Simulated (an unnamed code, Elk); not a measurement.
CoO: computed DOS

```yaml
crystal:
  lattice:
    - [0.00000, 2.13150, 2.13150]
    - [2.13150, 0.00000, 2.13150]
    - [2.13150, 2.13150, 0.00000]
  atoms:
    - { symbol: Co, position: [0.00000, 0.00000, 0.00000] }
    - { symbol: O, position: [0.50000, 0.50000, 0.50000] }
```

The cell is COD entry 1533087, as deposited and not checked against the literature; nothing was relaxed.

Semilocal functionals without U often leave such compounds metallic or with too small a gap, and the real magnetic order may differ.

Runs of this kind can end on a higher state of the open shell or of the magnetic order, so this needn't be the ground state of the method.

The calculation used DFT, PBE, all-electron APW+lo, Dirac cores, scalar-relativistic bands in Elk 11.2.3 with local patches.

Numerical set-up: a Γ-centred 13×13×13 k mesh, Fermi–Dirac smearing of 0.0544 eV, R·Kmax = 8 on the mean sphere radius, lmax = 10, spin-polarised from start moments Co1 up, ending with a cell moment of 2.92 μB; the unnamed code's LAPW agrees with Elk's plain run of this crystal in finding no gap and within 0.2 μB a magnetic atom in the moment (where the two part, Elk's levels and gaps are left out).

States per eV and cell, averaged over 0.4 eV, from -5.9 to 3.9 eV, with energies (bin centres) from the Fermi level; empty bins are left out. The partial columns, the largest 3 alone, are parts inside the muffin-tin spheres by angular momentum, or the part between the spheres (interstitial), summed over atoms of an element and both spins.

| E (eV) | spin-up | spin-down | Co d | O p | interstitial |
| --- | --- | --- | --- | --- | --- |
| -5.8 | 1.79 | 0.29 | 0.63 | 0.85 | 0.52 |
| -5.4 | 1.22 | 0.51 | 0.46 | 0.75 | 0.45 |
| -5.0 | 0.76 | 0.76 | 0.35 | 0.71 | 0.41 |
| -4.7 | 0.47 | 1.56 | 0.43 | 1.02 | 0.51 |
| -4.3 | 0.18 | 1.44 | 0.31 | 0.86 | 0.40 |
| -3.9 | 0.08 | 0.69 | 0.14 | 0.42 | 0.18 |
| -3.5 | 0.21 | 0.27 | 0.20 | 0.18 | 0.09 |
| -3.1 | 0.91 | 0.11 | 0.79 | 0.11 | 0.11 |
| -2.7 | 2.27 | 0.03 | 2.04 | 0.08 | 0.15 |
| -2.3 | 2.55 | 0.01 | 2.26 | 0.12 | 0.14 |
| -2.0 | 2.81 | 0.08 | 2.34 | 0.31 | 0.18 |
| -1.6 | 1.49 | 0.25 | 1.26 | 0.29 | 0.14 |
| -1.2 | 0.87 | 0.54 | 0.97 | 0.27 | 0.14 |
| -0.8 | 0.77 | 0.99 | 1.27 | 0.30 | 0.16 |
| -0.4 | 0.71 | 1.77 | 1.94 | 0.34 | 0.18 |
| 0.0 | 0.35 | 3.25 | 3.10 | 0.28 | 0.19 |
| 0.4 | 0.01 | 1.13 | 1.01 | 0.06 | 0.06 |
| 0.7 | 0.00 | 0.78 | 0.66 | 0.04 | 0.05 |
| 1.1 | 0.00 | 1.22 | 1.02 | 0.07 | 0.07 |
| 1.5 | 0.01 | 1.01 | 0.80 | 0.11 | 0.07 |
| 1.9 | 0.02 | 0.89 | 0.67 | 0.14 | 0.06 |
| 2.3 | 0.02 | 0.77 | 0.56 | 0.16 | 0.05 |
| 2.7 | 0.03 | 0.32 | 0.22 | 0.08 | 0.03 |
| 3.1 | 0.04 | 0.02 | 0.00 | 0.01 | 0.03 |
| 3.4 | 0.05 | 0.03 | 0.00 | 0.02 | 0.03 |
| 3.8 | 0.07 | 0.04 | 0.00 | 0.03 | 0.04 |

Q: Which of the resolved shells contributes most within 0.3 eV of the Fermi level?

A: Co d, with 87 % of all states there; O p follows with 7 %.

Q: Where is the centre of the filled Co d states between -15 eV and the top of the filled states?

A: -2.27 eV from the Fermi level.

Wall-clock times with 2 atoms in the input: unnamed code, 59 s on one thread (processor not recorded). The times give a sense of scale. Some hosts were shared with other jobs. The unnamed code was a development build.
